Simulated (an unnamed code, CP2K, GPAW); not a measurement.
One calculation of MnSe, 3 ways

```
Se Mn
1.0
     4.11536    0.00000    0.00000
     2.05768    3.56401    0.00000
     2.05768    1.18800    3.36018
Se Mn
1 1
Direct
  0.75000 0.75000 0.75000
  0.00000 0.00000 0.00000
```

Alike in all runs: task single point; functional LDA; k mesh 8 × 8 × 8; occupations gaussian, width 0.02 eV; collinear spin, ferromagnetic start; no spin-orbit coupling. LDA stands for any of its common fits. Pressure is positive in compression and, in plane waves, holds the error of the finite cutoff.

```
                                                         program and potentials  plane-wave cutoff (eV)         notes  band gap (eV)  pressure (GPa)  net moment per atom (μB)
     GPAW, the program's PAW data sets (release 1.2.1) made for this functional                     600             -         no gap           -3.20                      2.39
CP2K, GTH_POTENTIALS Se GTH-PADE-q6, Mn GTH-PADE-q15; TZVP-MOLOPT-PBE-GTH basis                       -  atomic basis              -           -1.97                      2.44
                                unnamed, all-electron LAPW, scalar-relativistic                       -             -         no gap           -3.00                      2.41
```

None finds a gap. The pressure spans -3.20 (GPAW, the program's PAW data sets (release 1.2.1) made for this functional) to -1.97 GPa (CP2K, GTH_POTENTIALS Se GTH-PADE-q6, Mn GTH-PADE-q15; TZVP-MOLOPT-PBE-GTH basis), with all-electron results at -3.00. The net moment per atom spans 2.39 (GPAW, the program's PAW data sets (release 1.2.1) made for this functional) to 2.44 μB (CP2K, GTH_POTENTIALS Se GTH-PADE-q6, Mn GTH-PADE-q15; TZVP-MOLOPT-PBE-GTH basis), with all-electron results at 2.41. The state is the one that the start led to, which needn't be the lowest. Rows in atomic bases carry the error of their basis and grid, which can be large.

The functional is the same throughout but for its coding, so the spread measures potentials, basis and numerics; runs on potential files found faulty are left out.

Wall-clock times with 2 atoms in the input: LDA single point in the unnamed code, 17 s on 2 threads of Arm Neoverse V2. The hosts were shared, so the times are rough. The unnamed code was a development build.
